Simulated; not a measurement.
# Te2Mo (Pm): further runs

Aim: see how the results for Te2Mo move with the level of theory and the settings. Levels: BLYP, PBE. Tasks: relaxation of cell and atoms, single point.

All numbers are computed with an electronic-structure code; they aren't measurements. Logs are shortened: lines on timing, memory, paths and dates and some standing lists are left out, and cuts for length are marked.

**1. The structure**

The structure is monoclinic, space group Pm (No. 6). Conventional cell: a = 6.346 Å, b = 3.494 Å, c = 14.866 Å, α = 90.00°, β = 92.12°, γ = 90.00°. Te (site symmetry m) has 3 Mo at 2.82 to 2.84 Å as nearest neighbours. Te (site symmetry m) is surrounded by 3 Mo at 2.82 to 2.84 Å. Around Te (site symmetry m) lie 3 Mo at 2.70 to 2.71 Å. Te (site symmetry m) has 3 Mo at 2.70 to 2.71 Å as nearest neighbours. Te (site symmetry m) is surrounded by 3 Mo at 2.70 to 2.71 Å. Te (site symmetry m) has 3 Mo at 2.70 to 2.71 Å as nearest neighbours. Te (site symmetry m) has 3 Mo at 2.82 to 2.84 Å as nearest neighbours. Te (site symmetry m) is surrounded by 3 Mo at 2.82 to 2.84 Å.

The cell is a database's computed one.

**2. Relaxation of cell and atoms, BLYP**

File input.yaml:

```yaml
crystal:
  lattice:
    - [6.3464495577, 0.0, 0.0]
    - [0.0, 3.49421554, 0.0]
    - [-0.5490254083, 0.0, 14.8561586148]
  atoms:
    - { symbol: Te, position: [0.06308657, 0.5, 0.40139181] }
    - { symbol: Te, position: [0.93626097, 0.0, 0.59892358] }
    - { symbol: Te, position: [0.56720469, 0.0, 0.36206281] }
    - { symbol: Te, position: [0.43253951, 0.5, 0.63827401] }
    - { symbol: Te, position: [0.09104745, 0.0, 0.13792275] }
    - { symbol: Te, position: [0.90945389, 0.5, 0.86175202] }
    - { symbol: Te, position: [0.58109276, 0.5, 0.09854983] }
    - { symbol: Te, position: [0.41934698, 0.0, 0.90115399] }
    - { symbol: Mo, position: [0.31968622, 0.0, 0.50682682] }
    - { symbol: Mo, position: [0.6797845, 0.5, 0.49352002] }
    - { symbol: Mo, position: [0.1814915, 0.5, 0.00653163] }
    - { symbol: Mo, position: [0.81900395, 0.0, 0.99308972] }
hamiltonian:
  xc: blyp
  pseudopotentials: { kind: paw }
kpoints:
  mp_grid: { grid: [3, 6, 2] }
scf:
  occupations: { method: fermi_dirac, width: 0.05 }
output:
  forces: true
  stress: true
  eigenvalues: true
relax:
  f_tol: 0.01
  max_steps: 40
  cell: { stress_tol: 0.05 }
```

Potentials or basis: built-in PAW.

On the command line:

```
$ dft run input.yaml --threads 4 --pin off --max-ram 11264MiB --backend cpu --events-out ev --progress --plain --runs-dir out
```

The log of the run:

```text
Warning: RAYON_NUM_THREADS=4 ignored (pool sized by the plan → 4); use --threads N
Engine: dft, aarch64-unknown-linux-gnu
Pseudopotentials: kind: paw
Pseudopotential: Te, paw, valence charge 16, recommended cutoff 420 eV (normal), Te.paw
Pseudopotential: Mo, paw, valence charge 14, recommended cutoff 420 eV (normal), Mo.paw
Functional definition: BLYP
  parameter beta = 0.0042
  parameter a = 0.04918
  parameter b = 0.132
  parameter c = 0.2533
  parameter d = 0.349
  exchange = b88_x(beta = beta)
  correlation = lyp_c(a = a, b = b, c = c, d = d)
Crystal: 12 atoms, lattice volume = 329.448 Å³
Basis set: ecut = 420 eV, 6429 PW (Γ), exchange–correlation on 90×48×200 points (8 copies of the dense FFT grid, shifted against one another)
Bands: 111, of which v1, the nominal top of the filled ones, is band 92 counted from 1 (91 counted from 0)
Symmetry: 2 space group operations
Space group: Pm (ITA 6), of the structure as read, at distance tolerance 6.9e-5 Å
k-points: 16 of 36 (time reversal used)
Non-local potential: Te, projectors of the file, l = 0: 2, l = 1: 2, l = 2: 2, l = 3: 2
Non-local potential: Mo, projectors of the file, l = 0: 3, l = 1: 2, l = 2: 2, l = 3: 1
PAW form: soft (Blöchl's): semilocal exchange-correlation on the pseudo side does not see the compensation charge
PAW frozen core: Te, regenerated for the run's functional, and the local potential with it (the file was generated under x = pbe(κ = 0.804, μ = 0.2195149727645171), c = pbe(β = 0.06672455060314922))
PAW frozen core: Mo, regenerated for the run's functional, and the local potential with it (the file was generated under x = pbe(κ = 0.804, μ = 0.2195149727645171), c = pbe(β = 0.06672455060314922))
PAW one-centre angular grid: Te, 590 points (default); XC on 64 Gauss nodes
PAW one-centre angular grid: Mo, 590 points (default); XC on 64 Gauss nodes
Initial density: superposition of atomic densities (neutral atoms: chi_scale 0, normalization atom), corrected by the library's trained network
Initial wavefunctions: pseudopotential atomic-orbital guess
Functional: x = b88, c = lyp
SCF iter   1: F=—  HF=-75855.968037 eV  |F-HF|=—  |Δ(HF+E_count)|=         —  Δρ=8.38e-3  dr2=4.46e-1  ethr=1.77e-3  ⟨swp⟩=6.2  Hψ=6526  notcnv=0  defer=21
preconditioner: auto → LDOS  [metal: Δε(μ)=0.035 eV  Ē_g=7.093 eV  σ=0.050 eV  W_gap=0.17  n_scr=92 (ndim 8)  ℏωp=17.4 eV  f_vac=0.086  D(μ)=2.92/eV (n_scr^D=10)  β→1.0]
SCF iter   2: F=—  HF=-75856.042687 eV  |F-HF|=—  |Δ(HF+E_count)|=   7.47e-2  Δρ=8.33e-3  dr2=1.18e0  ethr=2.42e-4  ⟨swp⟩=3.0  Hψ=2910  notcnv=0  defer=138  recentre
SCF iter   3: F=—  HF=-75855.927068 eV  |F-HF|=—  |Δ(HF+E_count)|=   1.16e-1  Δρ=4.15e-3  dr2=1.81e-1  ethr=2.42e-4  ⟨swp⟩=3.0  Hψ=2423  notcnv=0  defer=138
SCF iter   4: F=—  HF=-75855.909657 eV  |F-HF|=—  |Δ(HF+E_count)|=   1.74e-2  Δρ=4.46e-4  dr2=5.29e-4  ethr=9.86e-5  ⟨swp⟩=2.0  Hψ=2169  notcnv=0  defer=140
SCF iter   5: F=—  HF=-75855.909833 eV  |F-HF|=—  |Δ(HF+E_count)|=   1.76e-4  Δρ=1.46e-4  dr2=4.86e-5  ethr=2.88e-7  ⟨swp⟩=2.1  Hψ=3009  notcnv=0  defer=140
SCF iter   6: F=—  HF=-75855.909756 eV  |F-HF|=—  |Δ(HF+E_count)|=   7.78e-5  Δρ=4.55e-5  dr2=5.45e-6  ethr=2.64e-8  ⟨swp⟩=2.0  Hψ=3130  notcnv=0  defer=140
SCF iter   7: F=—  HF=-75855.909761 eV  |F-HF|=—  |Δ(HF+E_count)|=   4.84e-6  Δρ=1.66e-5  dr2=2.01e-6  ethr=2.96e-9  ⟨swp⟩=2.0  Hψ=2216  notcnv=0  defer=140
SCF iter   8: F=—  HF=-75855.909761 eV  |F-HF|=—  |Δ(HF+E_count)|=   1.58e-7  Δρ=6.37e-6  dr2=2.73e-7  ethr=1.09e-9  ⟨swp⟩=2.0  Hψ=2086  notcnv=0  defer=140
SCF iter   9: F=-75855.909761 eV  HF=-75855.909761 eV  |F-HF|=6.33e-9  |Δ(HF+E_count)|=   3.36e-8  Δρ=2.30e-6  dr2=2.48e-8  ethr=5.43e-11  ⟨swp⟩=11.1  Hψ=7395  notcnv=0
SCF 1 converged in 9 iterations: F = -75855.909761 eV  dr2 = 2.48e-8
[... 286 lines left out ...]
Internal energy: -75856.543345 eV  (E = F + TS)
E sigma→0 (E₀):  -75856.554713 eV
Entropy (-TS):   -0.022736 eV (-1.895 meV/atom)
Fermi energy:    6.257269 eV
--- Per-component energies (eV) ---
  E_band       = -3415.584457
  E_kinetic    = 3209.373740
  E_local      = -38112.243551  (includes V_loc(G=0)·N_el)
  E_nonlocal   = -1922.631110
  E_hartree    = 19356.012531
  E_xc         = -1696.783701
  E_vxc        = -1704.658570  (∫ρ·V_xc dr)
  E_paw        = -50323.908344  (= ΣΔE_a)
  E_vpaw       = -3597.448396  (= ΣTr[D̂ρ^β])
  E_aug_tail   = -0.001519  (compensation charges beyond the density's cutoff)
  E_ewald      = -6366.494418
  E_core_change = 0.133026  (= ΣΔE_core)
  E_smearing   = -0.022736  (= −TS)
  E_closure    = -0.000000  (closes the sum)
  Σ components = -75856.566081   (vs F -75856.566081, Δ=0.00e0)
--- Forces (eV/Å), atoms counted from 1 ---
  atom   1  Te     0.00063570     0.00000000     0.00020395
  atom   2  Te    -0.00062624     0.00000000    -0.00029315
  atom   3  Te     0.00106287     0.00000000     0.00104699
  atom   4  Te    -0.00104777     0.00000000    -0.00100411
  atom   5  Te     0.00164473     0.00000000    -0.00044333
  atom   6  Te    -0.00164003     0.00000000     0.00055001
  atom   7  Te     0.00067402     0.00000000    -0.00003119
  atom   8  Te    -0.00064375     0.00000000     0.00020682
  atom   9  Mo    -0.00298773     0.00000000     0.00013010
  atom  10  Mo     0.00296463     0.00000000    -0.00004872
  atom  11  Mo     0.00285628     0.00000000    -0.00003231
  atom  12  Mo    -0.00289256     0.00000000    -0.00028502
  max |Σ_I F_I| component: 1.64e-7 eV/Å
--- Stress (GPa, compression-positive) ---
       -0.000954       0.000000       0.000609
        0.000000       0.004421       0.000000
        0.000609       0.000000       0.039769
  P = ⅓ Tr σ = 0.0144 GPa (0.144 kbar)
--- Band table (eV; the first three rows and the last of 16) ---
  k-point 0: bands = ["-54.8204", "-54.8203", "-54.7778", "-54.7777", "-30.4348", "-30.4347", "-30.4291", "-30.4290", "-30.4215", "-30.4214", "-30.4209", "-30.4208", "-30.3951", "-30.3950", "-30.3890", "-30.3889", "-30.3739", "-30.3738", "-30.3626", "-30.3626", "-30.3537", "-30.3536", "-30.3518", "-30.3517", "-30.2589", "-30.2588", "-30.2568", "-30.2568", "-30.2476", "-30.2476", "-30.2458", "-30.2458", "-30.1986", "-30.1985", "-30.1903", "-30.1902", "-30.1499", "-30.1498", "-30.1441", "-30.1440", "-30.1361", "-30.1360", "-30.1329", "-30.1328", "-28.9991", "-28.9990", "-28.9744", "-28.9743", "-28.9046", "-28.9045", "-28.8470", "-28.8469", "-28.7382", "-28.7381", "-28.6343", "-28.6342", "-6.0716", "-6.0711", "-5.2730", "-5.2722", "-4.5720", "-4.5719", "-4.3654", "-4.3651", "1.2577", "1.2587", "1.7464", "1.7610", "2.1639", "2.1658", "2.7152", "2.7221", "3.8726", "3.8804", "3.9157", "3.9158", "4.0529", "4.0529", "4.6440", "4.6730", "4.7816", "4.7839", "5.1100", "5.1343", "5.4853", "5.5189", "5.6240", "5.6243", "6.0343", "6.0462", "6.3172", "6.3175", "6.9332", "6.9382", "7.1239", "7.1240", "7.8465", "7.8642", "8.2120", "8.2123", "8.3355", "8.3469", "9.2716", "9.2778", "9.2933", "9.2935", "9.3124", "9.3145", "9.9857", "10.6674", "10.8905"]
  k-point 1: bands = ["-54.8204", "-54.8203", "-54.7778", "-54.7777", "-30.4348", "-30.4347", "-30.4291", "-30.4290", "-30.4215", "-30.4214", "-30.4209", "-30.4208", "-30.3951", "-30.3950", "-30.3890", "-30.3889", "-30.3739", "-30.3738", "-30.3626", "-30.3626", "-30.3537", "-30.3536", "-30.3518", "-30.3517", "-30.2589", "-30.2588", "-30.2568", "-30.2568", "-30.2476", "-30.2476", "-30.2458", "-30.2458", "-30.1986", "-30.1985", "-30.1903", "-30.1902", "-30.1499", "-30.1498", "-30.1441", "-30.1440", "-30.1361", "-30.1360", "-30.1329", "-30.1328", "-28.9991", "-28.9990", "-28.9744", "-28.9743", "-28.9046", "-28.9045", "-28.8470", "-28.8469", "-28.7382", "-28.7381", "-28.6343", "-28.6342", "-6.0714", "-6.0713", "-5.2727", "-5.2726", "-4.5719", "-4.5719", "-4.3653", "-4.3652", "1.2582", "1.2582", "1.7536", "1.7537", "2.1648", "2.1649", "2.7187", "2.7188", "3.8764", "3.8765", "3.9157", "3.9157", "4.0529", "4.0529", "4.6584", "4.6585", "4.7829", "4.7830", "5.1212", "5.1213", "5.5027", "5.5029", "5.6240", "5.6243", "6.0402", "6.0404", "6.3173", "6.3174", "6.9356", "6.9357", "7.1239", "7.1240", "7.8552", "7.8556", "8.2121", "8.2122", "8.3400", "8.3403", "9.2752", "9.2754", "9.2934", "9.2934", "9.3133", "9.3136", "10.2218", "10.2229", "11.1319"]
  k-point 2: bands = ["-54.8167", "-54.8166", "-54.7798", "-54.7797", "-30.4316", "-30.4315", "-30.4253", "-30.4252", "-30.4226", "-30.4225", "-30.4218", "-30.4217", "-30.3965", "-30.3964", "-30.3909", "-30.3908", "-30.3729", "-30.3728", "-30.3632", "-30.3631", "-30.3540", "-30.3539", "-30.3522", "-30.3521", "-30.2552", "-30.2551", "-30.2534", "-30.2533", "-30.2494", "-30.2493", "-30.2476", "-30.2475", "-30.1992", "-30.1991", "-30.1922", "-30.1921", "-30.1497", "-30.1497", "-30.1444", "-30.1444", "-30.1355", "-30.1354", "-30.1326", "-30.1325", "-29.0012", "-29.0011", "-28.9954", "-28.9953", "-28.8941", "-28.8940", "-28.8580", "-28.8579", "-28.7298", "-28.7297", "-28.6379", "-28.6378", "-5.8106", "-5.8102", "-5.1140", "-5.1132", "-4.4666", "-4.4665", "-4.2205", "-4.2203", "1.5275", "1.5284", "2.0305", "2.0443", "2.2500", "2.2504", "2.7962", "2.8052", "3.5685", "3.5695", "3.5723", "3.5762", "3.9866", "3.9879", "4.0034", "4.0058", "4.7022", "4.7033", "4.9553", "4.9730", "5.1760", "5.1845", "5.4116", "5.4123", "5.8108", "5.8292", "5.9518", "5.9935", "6.2760", "6.2819", "7.3652", "7.3753", "8.0488", "8.0507", "8.0778", "8.0810", "8.1749", "8.1916", "8.1956", "8.1985", "8.8184", "8.8664", "9.2721", "9.2888", "10.4511", "11.0337", "11.3927"]
  k-point 15: bands = ["-54.7958", "-54.7958", "-54.7957", "-54.7957", "-30.4289", "-30.4289", "-30.4288", "-30.4288", "-30.4144", "-30.4144", "-30.4143", "-30.4143", "-30.3990", "-30.3989", "-30.3989", "-30.3988", "-30.3677", "-30.3677", "-30.3676", "-30.3676", "-30.3538", "-30.3537", "-30.3537", "-30.3536", "-30.2533", "-30.2533", "-30.2533", "-30.2532", "-30.2429", "-30.2429", "-30.2429", "-30.2428", "-30.1993", "-30.1993", "-30.1992", "-30.1992", "-30.1471", "-30.1471", "-30.1470", "-30.1470", "-30.1327", "-30.1327", "-30.1326", "-30.1326", "-29.0474", "-29.0474", "-29.0473", "-29.0473", "-28.8596", "-28.8596", "-28.8595", "-28.8595", "-28.6799", "-28.6799", "-28.6798", "-28.6798", "-4.4825", "-4.4825", "-4.4823", "-4.4823", "-4.1151", "-4.1151", "-4.1150", "-4.1150", "1.2737", "1.2737", "1.2740", "1.2740", "2.1615", "2.1615", "2.1617", "2.1617", "3.1834", "3.1834", "3.1865", "3.1865", "3.9121", "3.9121", "3.9135", "3.9135", "4.3472", "4.3472", "4.3491", "4.3492", "4.6955", "4.6955", "4.6961", "4.6961", "5.3776", "5.3777", "5.3788", "5.3788", "7.2170", "7.2170", "7.2180", "7.2180", "8.0176", "8.0176", "8.0188", "8.0189", "8.3332", "8.3332", "8.3506", "8.3507", "9.4224", "9.4224", "9.4376", "9.4376", "10.9564", "10.9566", "10.9967"]
--- Relaxed structure (18 steps of the walk, 17 accepted, 3 SCFs on fresh bases) ---
  F+E_penalty+E_count = -75856.56608119 eV   max|allowed force component| = 2.988e-3 eV/Å   (the final SCF, on the basis selected at the relaxed cell)
  cell:  # Å, volume = 485.6090 Å³
    - [6.498442613261616, -1.425837507721319e-17, 0.06421401268464622]
    - [-7.850347712840379e-18, 3.5924790735686143, -3.105479718764284e-16]
    - [-0.411858083414984, -1.3191057719760272e-15, 20.79688287793351]
  atoms:
    - { symbol: Te, position: [0.07078501468987232, 0.5, 0.4279620634387526] }
    - { symbol: Te, position: [0.9288163201814154, 2.5498495036053182e-17, 0.5719140214414021] }
    - { symbol: Te, position: [0.5787354730644898, -3.617955872642066e-17, 0.400386401594869] }
    - { symbol: Te, position: [0.42086591874610896, 0.5, 0.5994884479658663] }
    - { symbol: Te, position: [0.08543059560648916, 3.616783015008813e-17, 0.09961158202734151] }
    - { symbol: Te, position: [0.9149676807948639, 0.5, 0.9005131338553618] }
    - { symbol: Te, position: [0.5757495634205962, 0.5, 0.0720369135561806] }
    - { symbol: Te, position: [0.42464773138488143, -2.5425530639472558e-17, 0.9280862602269001] }
    - { symbol: Mo, position: [0.31926913747191255, 2.15779786264325e-18, 0.5045411491144725] }
    - { symbol: Mo, position: [0.6803328882102554, 0.5, 0.49533384145548676] }
    - { symbol: Mo, position: [0.18102769807771352, 0.5, 0.004667563839252224] }
    - { symbol: Mo, position: [0.819370968351401, -2.2354185879278855e-18, 0.9954576114841147] }
```

Wall time 10 min (4 threads of Arm Neoverse V1, shared host); peak memory 1.7 GiB.

Results:

```yaml
Free_energy: -75856.5661 eV
Relaxed_volume: 40.47 Å³/atom
Relaxed_cell: a = 6.499 Å, b = 3.592 Å, c = 20.801 Å, α = 90.00°, β = 90.57°, γ = 90.00°
Space_group_after_relaxing_to_0.05_Å: P2_1/m (No. 11)
Energy_gained_by_relaxing: 54.7 meV/atom
Ionic_steps: 20
Pressure_after_relaxing: 0.0 GPa
Band_gap_on_the_k_mesh: none (metal or under the smearing width)
```

Forces in eV/Å, atoms in the order of the input:
```
Te   0.001  0.000  0.000
Te  -0.001  0.000  0.000
Te   0.001  0.000  0.001
Te  -0.001  0.000 -0.001
Te   0.002  0.000  0.000
Te  -0.002  0.000  0.001
Te   0.001  0.000  0.000
Te  -0.001  0.000  0.000
Mo  -0.003  0.000  0.000
Mo   0.003  0.000  0.000
Mo   0.003  0.000  0.000
Mo  -0.003  0.000  0.000
```

Step by step:
| step | energy change (eV) | largest force (eV/Å) | volume (Å³) |
| --- | --- | --- | --- |
| 1 | 0.0000 | 0.6758 | 329.45 |
| 2 | -0.0872 | 1.0444 | 373.11 |
| 3 | -0.4794 | 0.1663 | 375.52 |
| 4 | -0.5495 | 0.0393 | 386.15 |
| 5 | -0.5585 | 0.0311 | 394.85 |
| 6 | -0.5587 | 0.0037 | 395.04 |
| 7 | -0.5857 | 0.0042 | 395.04 |
| 8 | -0.6007 | 0.0116 | 405.27 |
| 9 | -0.6164 | 0.0746 | 422.09 |
| 10 | -0.6238 | 0.0154 | 433.51 |
| 11 | -0.6248 | 0.0095 | 437.29 |
| 12 | -0.6244 | 0.0080 | 443.53 |
| 13 | -0.6248 | 0.0037 | 441.69 |
| 14 | -0.6371 | 0.0037 | 441.69 |
| 15 | -0.6410 | 0.0159 | 449.69 |
| 16 | -0.6458 | 0.0622 | 466.72 |
| 17 | -0.6447 | 0.1452 | 484.34 |
| 18 | -0.6435 | 0.0680 | 495.62 |
| 19 | -0.6485 | 0.0030 | 485.61 |
| 20 | -0.6563 | 0.0030 | 485.61 |

Final structure:
```cif
data_structure
_symmetry_space_group_name_H-M 'P 1'
_symmetry_Int_Tables_number 1
_cell_length_a 6.4988
_cell_length_b 3.5925
_cell_length_c 20.8010
_cell_angle_alpha 90.000
_cell_angle_beta 90.568
_cell_angle_gamma 90.000
_cell_volume 485.61
loop_
_atom_site_label
_atom_site_type_symbol
_atom_site_fract_x
_atom_site_fract_y
_atom_site_fract_z
_atom_site_occupancy
Te1 Te 0.07079 0.50000 0.42796 1
Te2 Te 0.92882 0.00000 0.57191 1
Te3 Te 0.57874 0.00000 0.40039 1
Te4 Te 0.42087 0.50000 0.59949 1
Te5 Te 0.08543 0.00000 0.09961 1
Te6 Te 0.91497 0.50000 0.90051 1
Te7 Te 0.57575 0.50000 0.07204 1
Te8 Te 0.42465 0.00000 0.92809 1
Mo1 Mo 0.31927 0.00000 0.50454 1
Mo2 Mo 0.68033 0.50000 0.49533 1
Mo3 Mo 0.18103 0.50000 0.00467 1
Mo4 Mo 0.81937 0.00000 0.99546 1
```

Caveat: the volume moved by over 15 %; the plane-wave basis is chosen anew once the cell has moved, so the energies of steps on either side of that aren't comparable; this functional lacks dispersion, which binds the layers, so the pressure and a relaxed spacing across them are unreliable, and here the layers came unbound; the PAW data sets come from PBE, with cores solved anew for the run's functional, which leaves a small shift of forces and pressure. Spin-orbit coupling is left out, which matters for the levels of Te.

**3. Single point, PBE**

input.yaml: that of step 2 with these lines changed.

```diff
@@ -19,8 +19,8 @@
 hamiltonian:
-  xc: blyp
+  xc: pbe
   pseudopotentials: { kind: paw }
 kpoints:
-  mp_grid: { grid: [3, 6, 2] }
+  mp_grid: { grid: [4, 8, 2] }
 scf:
-  occupations: { method: fermi_dirac, width: 0.05 }
+  occupations: { method: gaussian, width: 0.011 }
 output:
@@ -29,5 +29,5 @@
   eigenvalues: true
-relax:
-  f_tol: 0.01
-  max_steps: 40
-  cell: { stress_tol: 0.05 }
+  write_density: true
+  write_potential: true
+  elf: true
+  volumetric_format: npy
```

Potentials or basis: built-in PAW.

On the command line:

```
$ dft run input.yaml --threads 4 --pin off --max-ram 11264MiB --backend cpu --events-out ev --progress --plain --runs-dir out
```

Run time: 46 s. Hardware: 4 threads of Arm Neoverse V1, shared host; peak memory 1.5 GiB.

Results (log left out):

- Free energy: -75666.7682 eV
- Pressure: 0.7 GPa
- Largest force: 0.206 eV/Å
- Band gap on the k mesh: none (metal or under the smearing width)

Forces on the atoms (eV/Å):
```
Te  -0.041  0.000  0.002
Te   0.050  0.000 -0.002
Te   0.014  0.000 -0.192
Te  -0.025  0.000  0.193
Te   0.012  0.000  0.196
Te  -0.012  0.000 -0.206
Te  -0.051  0.000  0.004
Te   0.053  0.000 -0.009
Mo  -0.075  0.000 -0.095
Mo   0.077  0.000  0.091
Mo   0.071  0.000 -0.080
Mo  -0.073  0.000  0.096
```

Stress tensor (GPa, compression positive):
```
0.91 0.00 0.00
0.00 0.06 0.00
0.00 0.00 1.12
```

Levels at points of the mesh, in eV from the Fermi level:
| k point | band 89 | band 90 | band 91 | band 92 | band 93 | band 94 | band 95 | band 96 |
| --- | --- | --- | --- | --- | --- | --- | --- | --- |
| (0.00, 0.00, 0.00) | -0.35 | -0.16 | 0.02 | 0.12 | 0.59 | 0.76 | 1.02 | 1.05 |
| (0.00, 0.00, -0.50) | -0.22 | -0.21 | 0.06 | 0.07 | 0.63 | 0.66 | 1.03 | 1.04 |
| (0.00, -0.50, 0.00) | -1.44 | -1.44 | -1.43 | -1.43 | 1.09 | 1.10 | 1.15 | 1.15 |
| (0.00, -0.50, -0.50) | -1.46 | -1.46 | -1.43 | -1.43 | 1.10 | 1.10 | 1.14 | 1.14 |
| (-0.50, 0.00, 0.00) | -0.74 | -0.73 | -0.72 | -0.71 | 0.11 | 0.13 | 0.96 | 0.98 |
| (-0.50, 0.00, -0.50) | -0.74 | -0.72 | -0.67 | -0.62 | 0.12 | 0.15 | 0.96 | 0.98 |
| (-0.50, -0.50, 0.00) | -0.93 | -0.93 | -0.90 | -0.90 | 1.03 | 1.03 | 1.05 | 1.05 |
| (-0.50, -0.50, -0.50) | -0.93 | -0.93 | -0.90 | -0.90 | 1.03 | 1.03 | 1.05 | 1.05 |

Caveat: this functional lacks dispersion, which binds the layers, so the pressure and a relaxed spacing across them are unreliable. Spin-orbit coupling is left out, which matters for the levels of Te.
